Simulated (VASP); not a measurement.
# HBr (Cmc2_1) in VASP: single point with PBEsol

Aim: the single point of HBr with PBEsol.

Everything below comes from runs of VASP 6.6.1. Logs are shortened: lines on timing, memory, paths and dates and some standing lists are left out, and cuts for length are marked.

## (1) The structure

It takes space group Cmc2_1 (No. 36, orthorhombic). Conventional cell: a = 6.120 Å, b = 5.440 Å, c = 5.614 Å, α = 90.00°, β = 90.00°, γ = 90.00°. H (site symmetry m) is surrounded by 1 Br at 1.38 Å. Br (site symmetry m) is surrounded by 1 H at 1.38 Å.

## (2) Single point, PBEsol

Contents of INCAR:

```
PREC     = Accurate       # precision mode
ENCUT    = 520            # plane-wave cutoff, eV
EDIFF    = 1E-6           # SCF threshold, eV
ISMEAR   = 0              # smearing method
SIGMA    = 0.1            # smearing width, eV
LREAL    = F              # projectors in reciprocal space
LASPH    = T              # aspherical terms in the spheres
NELM     = 80             # most SCF steps
ALGO     = Normal         # electronic algorithm
ISIF     = 2              # what is computed and relaxed
LWAVE    = F              # write WAVECAR
LCHARG   = T              # write CHGCAR
GGA      = PS             # functional
LELF     = T              # ELF
LVHAR    = T            
NBANDS   = 16             # bands
```

Contents of KPOINTS:

```
Automatic mesh
0
Gamma
  4 4 4
```

Contents of POSCAR:

```
HBr
1.0
    3.0600000000     -2.7200000000      0.0000000000
    3.0600000000      2.7200000000      0.0000000000
    0.0000000000      0.0000000000      5.6140000000
H Br
2 2
Direct
    0.9250000000      0.0750000000      0.8210000000
    0.0750000000      0.9250000000      0.3210000000
    0.7500000000      0.2500000000      0.0000000000
    0.2500000000      0.7500000000      0.5000000000
```

Potentials or basis: VASP PAW PBE potentials, release 64 (H, Br).

On the command line:

```sh
$ cat potpaw_PBE.64/H/POTCAR potpaw_PBE.64/Br/POTCAR > POTCAR
$ mpirun -np 1 vasp_std > vasp.out
```

OUTCAR:

```text
PREC = Accurate
   ENCUT = 520
   EDIFF = 1E-6
   ISMEAR = 0
   LREAL = F
   LASPH = T
   NELM = 80
   ISIF = 2
   GGA = PS

 ion  position               nearest neighbor table
   1  0.925  0.075  0.821-   3 1.38
   2  0.075  0.925  0.321-   4 1.38
   3  0.750  0.250  0.000-   1 1.38
   4  0.250  0.750  0.500-   2 1.38

  LATTYP: Found a base centered orthorhombic cell.
 ALAT       =     5.4400000000
 B/A-ratio  =     1.1250000000
 C/A-ratio  =     1.0319852941

  Lattice vectors:

 A1 = (  -3.0600000000,  -2.7200000000,   0.0000000000)
 A2 = (   3.0600000000,  -2.7200000000,   0.0000000000)
 A3 = (   0.0000000000,   0.0000000000,   5.6140000000)

Analysis of symmetry for initial positions (statically):
=====================================================================
 Subroutine PRICEL returns:
 Original cell was already a primitive cell.

 Routine SETGRP: Setting up the symmetry group for a
 base centered orthorhombic supercell.

 Subroutine GETGRP returns: Found  4 space group operations
 (whereof  2 operations were pure point group operations)
 out of a pool of  8 trial point group operations.

The static configuration has the point symmetry C_1h.
 The point group associated with its full space group is C_2v.

Analysis of symmetry for dynamics (positions and initial velocities):
=====================================================================
 Subroutine PRICEL returns:
 Original cell was already a primitive cell.

 Routine SETGRP: Setting up the symmetry group for a
 base centered orthorhombic supercell.

 Subroutine GETGRP returns: Found  4 space group operations
 (whereof  2 operations were pure point group operations)
 out of a pool of  8 trial point group operations.

The dynamic configuration has the point symmetry C_1h.
 The point group associated with its full space group is C_2v.

 Subroutine INISYM returns: Found  4 space group operations
 (whereof  2 operations are pure point group operations),
 and found     1 'primitive' translations

----------------------------------------------------------------------------------------

                                     Primitive cell

  volume of cell :      93.4529

  direct lattice vectors                    reciprocal lattice vectors
     3.060000000 -2.720000000  0.000000000     0.163398693 -0.183823529  0.000000000
     3.060000000  2.720000000  0.000000000     0.163398693  0.183823529  0.000000000
     0.000000000  0.000000000  5.614000000     0.000000000  0.000000000  0.178126113

  length of vectors
     4.094142157  4.094142157  5.614000000     0.245947602  0.245947602  0.178126113

  position of ions in fractional coordinates (direct lattice)
     0.925000000  0.075000000  0.821000000
     0.075000000  0.925000000  0.321000000
     0.750000000  0.250000000  0.000000000
     0.250000000  0.750000000  0.500000000

  ion indices of the primitive-cell ions
   primitive index   ion index
                 1           1
                 2           2
                 3           3
                 4           4

----------------------------------------------------------------------------------------

 KPOINTS: Automatic mesh

Automatic generation of k-mesh.
 Grid dimensions read from file:
 generate k-points for:    4    4    4

 Generating k-lattice:

  Cartesian coordinates                     Fractional coordinates (reciprocal lattice)
     0.040849673 -0.045955882  0.000000000     0.250000000 -0.000000000  0.000000000
     0.040849673  0.045955882  0.000000000    -0.000000000  0.250000000  0.000000000
     0.000000000  0.000000000  0.044531528     0.000000000  0.000000000  0.250000000

  Length of vectors
     0.061486900  0.061486900  0.044531528

  Shift w.r.t. Gamma in fractional coordinates (k-lattice)
     0.000000000  0.000000000  0.000000000

 Subroutine IBZKPT returns following result:
 ===========================================

 Found     21 irreducible k-points:

 Following reciprocal coordinates:
            Coordinates               Weight
  0.000000  0.000000  0.000000      1.000000
  0.250000 -0.000000  0.000000      4.000000
  0.500000 -0.000000  0.000000      2.000000
  0.250000  0.250000  0.000000      2.000000
  0.500000  0.250000  0.000000      4.000000
 -0.250000  0.250000  0.000000      2.000000
[... 13 lines left out ...]
 -0.250000  0.250000  0.500000      2.000000
  0.500000  0.500000  0.500000      1.000000
   k-points           NKPTS =     21   k-points in BZ     NKDIM =     21   number of bands    NBANDS=     16
   number of dos      NEDOS =    301   number of ions     NIONS =      4
   total plane-waves  NPLWV =  37800
   dimension x,y,z NGX =    30 NGY =   30 NGZ =   42
   dimension x,y,z NGXF=    60 NGYF=   60 NGZF=   84
   ions per type =               2   2
   NGX,Y,Z   is equivalent  to a cutoff of  12.18, 12.18, 12.44 a.u.
   NGXF,Y,Z  is equivalent  to a cutoff of  24.36, 24.36, 24.87 a.u.
 SYSTEM =  unknown system
   PREC   = accura    normal or accurate (medium, high low for compatibility)
   ISTART =      0    job   : 0-new  1-cont  2-samecut
   ICHARG =      2    charge: 1-file 2-atom 10-const
   ISPIN  =      1    spin polarized calculation?
   LNONCOLLINEAR =      F non collinear calculations
   LSORBIT =      F    spin-orbit coupling
   LASPH  =      T    aspherical Exc in radial PAW
   ENCUT  =  520.0 eV  38.22 Ry    6.18 a.u.   7.61  7.61 10.44*2*pi/ulx,y,z
   NELM   =     80;   NELMIN=  2; NELMDL= -5     # of ELM steps
   EDIFF  = 0.1E-05   stopping-criterion for ELM
   LREAL  =      F    real-space projection
[... 7 lines left out ...]
   TEBEG  =    0.0;   TEEND  =   0.0 temperature during run
   PSTRESS=    0.0 pullay stress
   NELECT =      16.0000    total number of electrons
   NUPDOWN=      -1.0000    fix difference up-down
   EMIN   =  10.00;   EMAX   =-10.00  energy-range for DOS
   EFERMI =   0.00;   METHOD = LEGACY
   ISMEAR =     0;   SIGMA  =   0.10  broadening in eV -4-tet -1-fermi 0-gaus
   EFERMI_NEDOS =   21; number of points for ismear=-14 and -15
   IALGO  =     38    algorithm
   IMIX   =      4    mixing-type and parameters
     AMIX     =   0.40;   BMIX     =  1.00
     AMIX_MAG =   1.60;   BMIX_MAG =  1.00
  volume/ion in A,a.u.               =      23.36       157.66
  Fermi-wavevector in a.u.,A,eV,Ry     =   0.909042  1.717840 11.243273  0.826357
  Thomas-Fermi vector in A             =   2.033040
   LORBIT       =      0    0 simple, 1 ext, 2 COOP (PROOUT), +10 PAW based schemes
   GGA     = PS    functional components
   LHFCALC =     F    Hartree Fock is set to
   AEXX    =    0.0000 exact exchange contribution
   IVDW    =     0    specifies the selected vdW correction
   LEPSILON=     F    determine dielectric tensor
   LRPA    =     F    only Hartree local field effects (RPA)
 non-spin polarized calculation
 Gauss-broadening in eV      SIGMA  =   0.10
  energy-cutoff  :      520.00
  volume of cell :       93.45
 maximum number of plane-waves:      2537
   NGX = 15   NGY = 15   NGZ = 21

 number of electron      15.9999996 magnetization

 Free energy of the ion-electron system (eV)
  ---------------------------------------------------
  ext. energy  EPLUGINS =         0.00000000
  ---------------------------------------------------
  free energy    TOTEN  =       -11.08938578 eV

  energy without entropy =      -11.08938578  energy(sigma->0) =      -11.08938578

 E-fermi :  -1.6013     XC(G=0):  -7.2650

 val. band max:       -2.0470761854   @ k =   0.0000   0.0000   0.0000
 cond. band min:       2.5697936120   @ k =   0.0000   0.0000   0.0000
 fundamental gap:      4.6168697975
 Fermi energy:        -1.6012770936

 k-point     1 :       0.0000    0.0000    0.0000
  band No.  band energies     occupation
      1     -16.3740      2.00000
      2     -15.8242      2.00000
      3      -6.9329      2.00000
      4      -6.1414      2.00000
      5      -2.7093      2.00000
      6      -2.5687      2.00000
[... 8 lines left out ...]
     15       9.6414      0.00000
     16      10.1258      0.00000

 k-point     2 :       0.2500   -0.0000    0.0000
  band No.  band energies     occupation
      1     -16.2733      2.00000
      2     -15.8491      2.00000
      3      -6.8523      2.00000
      4      -6.2221      2.00000
      5      -3.1396      2.00000
      6      -2.9715      2.00000
[... 8 lines left out ...]
     15       9.1526      0.00000
     16       9.5759      0.00000

 k-point     3 :       0.5000   -0.0000    0.0000
  band No.  band energies     occupation
      1     -16.1344      2.00000
      2     -15.9110      2.00000
      3      -6.7874      2.00000
      4      -6.2930      2.00000
      5      -3.5461      2.00000
      6      -3.3548      2.00000
[... 8 lines left out ...]
     15       8.5673      0.00000
     16       8.9961      0.00000

 k-point     4 :       0.2500    0.2500    0.0000
  band No.  band energies     occupation
      1     -16.2298      2.00000
      2     -15.8136      2.00000
      3      -6.7556      2.00000
      4      -6.4057      2.00000
      5      -3.1837      2.00000
      6      -2.8362      2.00000
[... 8 lines left out ...]
     15       9.2044      0.00000
     16      10.3031      0.00000
[... 267 lines left out ...]
 k-point    19 :       0.5000    0.2500    0.5000
  band No.  band energies     occupation
      1     -15.9810      2.00000
      2     -15.9810      2.00000
      3      -6.6539      2.00000
      4      -6.6539      2.00000
      5      -3.3352      2.00000
      6      -3.3352      2.00000
[... 8 lines left out ...]
     15       9.4233      0.00000
     16       9.4233      0.00000

 k-point    20 :      -0.2500    0.2500    0.5000
  band No.  band energies     occupation
      1     -16.0211      2.00000
      2     -16.0211      2.00000
      3      -6.6763      2.00000
      4      -6.6763      2.00000
      5      -2.9054      2.00000
      6      -2.9054      2.00000
[... 8 lines left out ...]
     15       9.5418      0.00000
     16       9.5418      0.00000

 k-point    21 :       0.5000    0.5000    0.5000
  band No.  band energies     occupation
      1     -15.9415      2.00000
      2     -15.9415      2.00000
      3      -6.5944      2.00000
      4      -6.5944      2.00000
      5      -3.4084      2.00000
      6      -3.4084      2.00000
[... 8 lines left out ...]
     15       9.1004      0.00000
     16       9.1004      0.00000

------------------------ aborting loop because EDIFF is reached ----------------------------------------

  FORCE on cell =-STRESS in cart. coord.  units (eV):
  Direction    XX          YY          ZZ          XY          YZ          ZX
  --------------------------------------------------------------------------------------
  -------------------------------------------------------------------------------------
  Total        0.1194025      2.2023246      2.3966157      0.0000000      0.0000000      0.0000000
  in kB        2.0470626     37.7571484     41.0881178      0.0000000      0.0000000      0.0000000
  external PRESSURE =      26.9641096 kB  Pullay stress =       0.0000000 kB

 VOLUME and BASIS-vectors are now :
 -----------------------------------------------------------------------------
  energy-cutoff  :      520.00
  volume of cell :       93.45
      direct lattice vectors                 reciprocal lattice vectors
     3.060000000 -2.720000000  0.000000000     0.163398693 -0.183823529  0.000000000
     3.060000000  2.720000000  0.000000000     0.163398693  0.183823529  0.000000000
     0.000000000  0.000000000  5.614000000     0.000000000  0.000000000  0.178126113

 POSITION                                       TOTAL-FORCE (eV/Angst)
 -----------------------------------------------------------------------------------
      3.06000     -2.31200      4.60909         0.000000     -1.264813     -1.318304
      3.06000      2.31200      1.80209         0.000000      1.264813     -1.318304
      3.06000     -1.36000      0.00000         0.000000      1.201155      1.318304
      3.06000      1.36000      2.80700         0.000000     -1.201155      1.318304
 -----------------------------------------------------------------------------------
    total drift:                               -0.000000      0.000000     -0.000400

  FREE ENERGIE OF THE ION-ELECTRON SYSTEM (eV)
  ---------------------------------------------------
  free  energy   TOTEN  =       -11.0893857774 eV

  energy  without entropy=      -11.0893857774  energy(sigma->0) =      -11.08938578
```

Run time: 21 s. Hardware: 1 thread of Intel Xeon Platinum 8375C at 2.90GHz (Ice Lake), shared host; peak memory 0.19 GiB.

Results:

| Property | Result |
| --- | --- |
| Free energy | -11.0894 eV |
| Pressure | 2.7 GPa |
| Largest force | 1.827 eV/Å |
| Band gap on the k mesh | 4.62 eV, direct |

Forces in eV/Å, atoms in the order of the input:
```
H    0.000 -1.265 -1.318
H    0.000  1.265 -1.318
Br   0.000  1.201  1.318
Br   0.000 -1.201  1.318
```

Levels at points of the mesh, in eV from the valence-band top:
```csv
k point,band 6,band 7,band 8,band 9,band 10,band 11
"(0.00, 0.00, 0.00)",-0.52,-0.46,0.00,4.62,6.24,6.85
"(0.50, 0.00, 0.00)",-1.31,-0.50,-0.43,6.82,6.97,8.52
"(0.50, 0.50, 0.00)",-1.07,-0.80,-0.64,5.33,5.44,6.73
"(0.00, 0.00, 0.50)",-0.90,-0.27,-0.27,6.83,6.83,7.84
"(0.50, 0.00, 0.50)",-1.13,-0.32,-0.32,5.77,5.77,8.50
"(0.50, 0.50, 0.50)",-1.36,-1.17,-1.17,6.60,6.60,8.42
```

Caveat: the PAW data sets were made with another functional, which shifts forces and pressure a little. As with any semilocal functional, this PBEsol gap is likely too small.
